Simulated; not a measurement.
Li$_{2}$O (Fm-3m), a film clamped to a substrate

The calculation used DFT PBE, scalar-relativistic, plane waves, PAW. Settings: plane waves to 420 eV, k-mesh 8×8×8 (Γ-centred), Gaussian smearing 0.05 eV. No spin polarisation. Energies are free energies at this smearing, counted from the undisturbed cell; pressure is positive in compression.

Zero of the scan (as given, not relaxed at this level; it stands at 0.4 GPa):

```
Li O
1.0
     0.00000    2.30950    2.30950
     2.30950    0.00000    2.30950
     2.30950    2.30950    0.00000
Li O
2 1
Direct
  0.25000 0.25000 0.25000
  0.75000 0.75000 0.75000
  0.00000 0.00000 0.00000
```

The cell (3 atoms, V0 = 24.64 Å³) is strained by p along both x and y and by q along z, fractional coordinates fixed. τp = (1/V0) ∂E/∂p = (σxx + σyy)(1 + p)(1 + q) and τq = (1/V0) ∂E/∂q = σzz(1 + p)², with tension positive.

| p | q | ΔE (meV/atom) | τp (GPa) | τq (GPa) |
| --- | --- | --- | --- | --- |
| 0.000 | 0.000 | 0.00 | -0.74 | -0.37 |
| -0.015 | 0.000 | 3.26 | -7.73 | -0.99 |
| 0.015 | 0.000 | 1.97 | 5.67 | 0.13 |
| 0.000 | -0.015 | 1.51 | -1.36 | -3.50 |
| 0.000 | 0.015 | 0.92 | -0.24 | 2.64 |

Question: Get the second derivatives of the energy density.

Answer: Central differences give A = ∂τp/∂p = 447 GPa (C11 + C22 + 2 C12), C = ∂τq/∂q = 204 GPa (C33) and the cross term B = ∂τq/∂p = 37 GPa (C13 + C23); ∂τp/∂q = 37 GPa must equal B, and any difference shows higher-order terms. The ions are clamped. In a cubic crystal C11 = C = 204, C12 = B/2 = 18.7 GPa and A should be 2(C11 + C12) = 446 GPa; the bulk modulus is (C11 + 2 C12)/3 = 81 GPa.

Question: A film of this crystal grows with z along the normal on a substrate that imposes p. How does its thickness respond, and what does the misfit cost?

Answer: Count p and q from the stress-free cell. A free surface needs τq = 0, so q = −(B/C) p = -0.18 p. The energy density left is (A − B²/C) p²/2 = M p², with the biaxial modulus M = 220 GPa; a misfit of 1 % costs 1.13 meV/atom, against 1.14 meV/atom if the thickness were held.

At p = 0.030 the energies along q are 12.3 (q = -0.030), 9.3 (q = -0.015), 8.6 (q = 0.000), 10.1 (q = 0.015), 13.7 (q = 0.030) meV/atom.

Question: Does the linear rule hold at this misfit?

Answer: A parabola through the lowest point and its neighbours has its minimum at q = -0.003, 8.6 meV/atom. With the stress left in the starting cell, τp0 and τq0, linear elasticity gives q = −(τq0 + Bp)/C = -0.004 and E = V0(τp0 p + τq0 q + Ap²/2 + Bpq + Cq²/2)/N = 9.1 meV/atom. The two agree within a tenth in energy.

Timing: 25 of the runs behind this (PBE single point; inputs of 3 atoms) needed 0.71 to 1.9 s of wall time each (median 1.1 s), on one thread of Arm Neoverse V1. Launch command: `dft run input.yaml --threads 1 --pin off --max-ram 2560MiB --backend cpu --events-out ev --progress --plain --runs-dir out`. The hosts were shared, and the program was a development build.
